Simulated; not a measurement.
Geometry optimisation: input, command and trajectory.

```yaml
crystal:
  lattice:
    - [0.0, 0.0, 6.7327785151]
    - [0.0, 7.0939474191, 0.0]
    - [-6.1435386781, -3.5469737096, 0.0]
  atoms:
    - { symbol: Al, position: [0.5005120534, 0.3333333333, 0.3333333333] }
    - { symbol: Al, position: [0.5005120534, 1.0, 0.6666666667] }
    - { symbol: In, position: [0.5005120534, 0.6666666667, 1.0] }
    - { symbol: Al, position: [0.0005120534, 0.6666666667, 0.6666666667] }
    - { symbol: Al, position: [0.0005120534, 0.3333333333, 0.0] }
    - { symbol: Al, position: [0.0005120534, 1.0, 0.3333333333] }
    - { symbol: As, position: [0.8749879466, 0.3333333333, 0.3333333333] }
    - { symbol: As, position: [0.8749879466, 1.0, 0.6666666667] }
    - { symbol: As, position: [0.8749879466, 0.6666666667, 1.0] }
    - { symbol: As, position: [0.3749879466, 0.6666666667, 0.6666666667] }
    - { symbol: As, position: [0.3749879466, 0.3333333333, 0.0] }
    - { symbol: As, position: [0.3749879466, 1.0, 0.3333333333] }
basis:
  ecutwfc: 420
kpoints:
  mp_grid: { grid: [6, 6, 6] }
hamiltonian:
  xc: pbe
scf:
  occupations: { method: gaussian, width: 0.1 }
output:
  forces: true
  stress: true
  eigenvalues: true
relax:
  adjacent_minimum: "off"
  f_tol: 0.015
  max_steps: 60
  cell: { stress_tol: 0.15 }
```

```bash
dft run input.yaml --threads 2 --pin off --max-ram 5120MiB --backend cpu --events-out ev --progress --plain --runs-dir out
```

The calculation used DFT PBE, scalar-relativistic, plane waves, PAW.

Of 5 frames 4 are shown, positions in Å and forces in eV/Å; the SCF threshold varies from step to step. Steps run on the plane waves of an earlier cell, with a Pulay correction in the pressure. The basis is chosen afresh for the last frame, the zero of the energies, and at times for earlier ones too; energy and pressure step there, also at an unchanged geometry.

```xyz
12
Lattice="0.0000 0.0000 6.7328 0.0000 7.0939 0.0000 -6.1435 -3.5470 0.0000" Properties=species:S:1:pos:R:3:forces:R:3 pbc="T T T" step=1 free_energy_over_end_meV_per_atom=32.65 pressure_GPa=0.30
Al   -2.0478    1.1823    3.3698    0.0000    0.0000   -0.0615
Al   -4.0957    4.7293    3.3698    0.0000    0.0000   -0.0615
In   -6.1435    1.1823    3.3698    0.0000    0.0000    0.0553
Al   -4.0957    2.3646    0.0034    0.0020    0.0012    0.0262
Al    0.0000    2.3646    0.0034    0.0000   -0.0024    0.0262
Al   -2.0478    5.9116    0.0034   -0.0020    0.0012    0.0262
As   -2.0478    1.1823    5.8911    0.0000    0.0000   -0.0125
As   -4.0957    4.7293    5.8911    0.0000    0.0000   -0.0125
As   -6.1435    1.1823    5.8911    0.0000    0.0000    1.4434
As   -4.0957    2.3646    2.5247    1.2078    0.6973   -0.4765
As    0.0000    2.3646    2.5247    0.0000   -1.3946   -0.4765
As   -2.0478    5.9116    2.5247   -1.2078    0.6973   -0.4765
12
Lattice="0.0000 0.0000 6.7449 0.0000 7.1056 0.0000 -6.1536 -3.5528 0.0000" Properties=species:S:1:pos:R:3:forces:R:3 pbc="T T T" step=2 free_energy_over_end_meV_per_atom=2.04 pressure_GPa=-0.56
Al   -2.0512    1.1843    3.3807    0.0000    0.0000   -0.0657
Al   -4.1024    4.7370    3.3807    0.0000    0.0000   -0.0657
In   -6.1536    1.1843    3.3971    0.0000    0.0000   -0.0479
Al   -4.0610    2.3924   -0.0065   -0.0572   -0.0330    0.0397
Al    0.0000    2.3207   -0.0065    0.0000    0.0660    0.0397
Al   -2.0926    5.9452   -0.0065    0.0572   -0.0330    0.0397
As   -2.0512    1.1843    5.8862    0.0000    0.0000   -0.1469
As   -4.1024    4.7370    5.8862    0.0000    0.0000   -0.1469
As   -6.1536    1.1843    6.1017    0.0000    0.0000   -0.2878
As   -3.9676    2.4463    2.4727   -0.1129   -0.0652    0.2140
As    0.0000    2.2129    2.4727    0.0000    0.1304    0.2140
As   -2.1860    5.9991    2.4727    0.1129   -0.0652    0.2140
12
Lattice="0.0000 0.0000 6.7244 0.0000 7.0898 0.0000 -6.1399 -3.5449 0.0000" Properties=species:S:1:pos:R:3:forces:R:3 pbc="T T T" step=3 free_energy_over_end_meV_per_atom=0.08 pressure_GPa=-0.07
Al   -2.0466    1.1816    3.3674    0.0000    0.0000    0.0000
Al   -4.0933    4.7265    3.3674    0.0000    0.0000    0.0000
In   -6.1399    1.1816    3.3698    0.0000    0.0000    0.0140
Al   -4.0607    2.3821   -0.0004   -0.0082   -0.0047    0.0059
Al    0.0000    2.3256   -0.0004    0.0000    0.0094    0.0059
Al   -2.0792    5.9270   -0.0004    0.0082   -0.0047    0.0059
As   -2.0466    1.1816    5.8602    0.0000    0.0000    0.0039
As   -4.0933    4.7265    5.8602    0.0000    0.0000    0.0039
As   -6.1399    1.1816    6.0468    0.0000    0.0000   -0.0577
As   -3.9677    2.4358    2.4843   -0.0509   -0.0294    0.0060
As    0.0000    2.2182    2.4843    0.0000    0.0587    0.0060
As   -2.1723    5.9807    2.4843    0.0509   -0.0294    0.0060
12
Lattice="0.0000 0.0000 6.7281 0.0000 7.0836 0.0000 -6.1346 -3.5418 0.0000" Properties=species:S:1:pos:R:3:forces:R:3 pbc="T T T" step=5 free_energy_over_end_meV_per_atom=0.00 pressure_GPa=0.01
Al   -2.0449    1.1806    3.3686    0.0000    0.0000   -0.0024
Al   -4.0897    4.7224    3.3686    0.0000    0.0000   -0.0024
In   -6.1346    1.1806    3.3760    0.0000    0.0000   -0.0013
Al   -4.0594    2.3787    0.0008    0.0035    0.0020    0.0002
Al    0.0000    2.3262    0.0008    0.0000   -0.0040    0.0002
Al   -2.0752    5.9205    0.0008   -0.0035    0.0020    0.0002
As   -2.0449    1.1806    5.8631    0.0000    0.0000    0.0071
As   -4.0897    4.7224    5.8631    0.0000    0.0000    0.0071
As   -6.1346    1.1806    6.0428    0.0000    0.0000   -0.0002
As   -3.9711    2.4297    2.4861   -0.0020   -0.0012   -0.0028
As    0.0000    2.2243    2.4861    0.0000    0.0024   -0.0028
As   -2.1634    5.9715    2.4861    0.0020   -0.0012   -0.0028
```

It took 3.5 min on 2 threads of Arm Neoverse V1, on a shared host, peak memory 0.88 GiB.